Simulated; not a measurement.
The system is MnAu.

```xyz
2
Lattice="3.2078 0.0000 0.0000 0.0000 3.2078 0.0000 0.0000 0.0000 3.2078" Properties=species:S:1:pos:R:3 pbc="T T T"
Au    0.0000    0.0000    0.0000
Mn    1.6039    1.6039    1.6039
```

The cell comes from a database or a generator and needn't be the stable form of this composition.

Base run:

| Quantity | Value |
| --- | --- |
| Program | unnamed code |
| Functional | PBEsol |
| Potentials or basis | all-electron LAPW, scalar-relativistic |
| Cutoff | 252 eV |
| Density cutoff | 1008 eV |
| Basis error allowed | 0.001 eV/atom |
| k mesh | 8 × 8 × 8 |
| Occupations | fermi-dirac, width 0.05 eV |
| Spin | no spin polarisation |

Its results: band gap on the k mesh none (metal or under the smearing width); pressure -24.5 GPa.

The run is repeated on the same cell with these changes: spin from no spin polarisation to collinear spin, ferromagnetic start. What comes out?

Band gap on the k mesh none (metal or under the smearing width); pressure -6.0 GPa; net moment 4.06 μB per cell; site moments Au +0.06; Mn +3.94 μB.

Not every run made on this cell is shown here.

Time and hardware: of two timed runs behind this (PBEsol single point; inputs of 2 atoms), the shorter took 6.5 s of wall time and the longer 13 s, on 2 threads of Arm Neoverse V2. The hosts were shared with other jobs. The program was a development build.
